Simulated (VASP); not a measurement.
Crystal: LiAlO2.

```
CELL_PARAMETERS angstrom
1.39662 0.80634 4.70567
-1.39662 0.80634 4.70567
0.00000 -1.61267 4.70567
ATOMIC_POSITIONS crystal
Al 0.50000 0.50000 0.50000
O 0.76139 0.76139 0.76139
O 0.23861 0.23861 0.23861
Li 0.00000 0.00000 0.00000
```

The cell comes from a database or a generator and needn't be the stable form of this composition.

- Program: VASP 6.6.1
- Task: single point
- Functional: PBE
- Potentials or basis: VASP PAW PBE potentials, release 64 (Al, O, Li_sv)
- Cutoff: 520 eV
- k mesh: 11 × 11 × 11
- Occupations: fermi-dirac, width 0.05 eV
- Spin: no spin polarisation

On this cell: largest force 0.314 eV/Å; band gap on the k mesh 6.60 eV, indirect (least direct gap 6.75 eV).

The same run follows on a disturbed copy (atoms moved at random, drawn with an rms of 0.05 Å):

```
Al O Li
1.0
     1.39662    0.80634    4.70567
    -1.39662    0.80634    4.70567
     0.00000   -1.61267    4.70567
Al O Li
1 2 1
Direct
  0.47754 0.52074 0.49909
  0.74704 0.75346 0.78003
  0.24426 0.25053 0.21170
  0.99044 0.00664 0.00779
```

Task: What changes?

Result: The energy moves by +16.2 meV/atom; largest force 1.117 eV/Å; band gap on the k mesh 6.56 eV, indirect (least direct gap 6.64 eV).

Forces on the atoms (eV/Å):
```
Al   0.542  0.128 -0.112
O   -0.258  0.518 -0.584
O   -0.289 -0.649  0.862
Li   0.005  0.003 -0.166
```

Caveats: an odd mesh through Γ misses points on the zone boundary, where band edges often lie.

Of two timed runs behind this (PBE single point; inputs of 4 atoms), the shorter took 3 min of wall time and the longer 12 min, on one MPI rank of Intel Xeon Platinum 8488C (Sapphire Rapids). Launch command: `mpirun -np 1 vasp_std > vasp.out`. The hosts were shared, so the times are rough.
